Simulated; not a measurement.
# BaSn2: stiffness from a series of strains

```yaml
crystal:
  lattice:
    - [4.65200, 0.00000, 0.00000]
    - [-2.32600, 4.02875, 0.00000]
    - [0.00000, 0.00000, 5.54600]
  atoms:
    - { symbol: Ba, position: [0.00000, 0.00000, 0.50000] }
    - { symbol: Sn, position: [0.66667, 0.33333, 0.89694] }
    - { symbol: Sn, position: [0.33333, 0.66667, 0.10306] }
```

Atoms are numbered in the order listed.

The cell is a measured one (Crystallography Open Database entry 8102994); the temperature and pressure of the measurement aren't taken into account, and nothing was relaxed.

No spin–orbit coupling, which matters for the heavy atoms here.

Computed with an electronic-structure code, DFT, LDA, all-electron LAPW, scalar-relativistic.

The runs use a Γ-centred 8×8×6 k mesh, Fermi–Dirac smearing of 0.08 eV, basis error target 0.5 meV/atom, no spin polarisation.

The strain is applied along the Cartesian axes of the cell as listed (the other components stay zero). Fractional coordinates are held (clamped ions).

σ is the change of stress from the unstrained cell, whose pressure is -1.45 GPa (positive in compression); in σ tension is positive, so slopes are stress–strain coefficients at that pressure. In a metal the k mesh adds noise.

Only quantities that a quadratic follows smoothly over the whole series are listed; rougher ones are left out.

| εzz | σzz (GPa) | σxx (GPa) |
| --- | --- | --- |
| -0.0200 | -0.90 | -0.48 |
| 0.0000 | 0.00 | 0.00 |
| 0.0100 | 0.43 | 0.22 |
| 0.0200 | 0.84 | 0.42 |

Problem. Fit the series and read off the stiffness at zero strain.

Solution. Least-squares fits y = p0 + p1 x + p2 x² to the rows give σzz (GPa): p1 = 43.5, p2 = -77; σxx (GPa): p1 = 22.5, p2 = -77. So C33 = 44 GPa and C13 = 23 GPa, for these axes.

Problem. One run, at εzz = -0.0100, is withheld. Predict its row.

Solution. The fits give -0.44, -0.23; the run gave -0.44, -0.23.

Time and hardware: 5 timed runs behind this (inputs of 3 atoms) took 57 s to 1.9 min of wall time each (median 68 s), on one thread of Arm Neoverse V1 or Arm Neoverse V2. Launch command: `dft run input.yaml --threads 1 --pin off --max-ram 4096MiB --backend cpu --events-out ev --progress --plain --runs-dir out`. The hosts were shared with other jobs. The program was a development build.
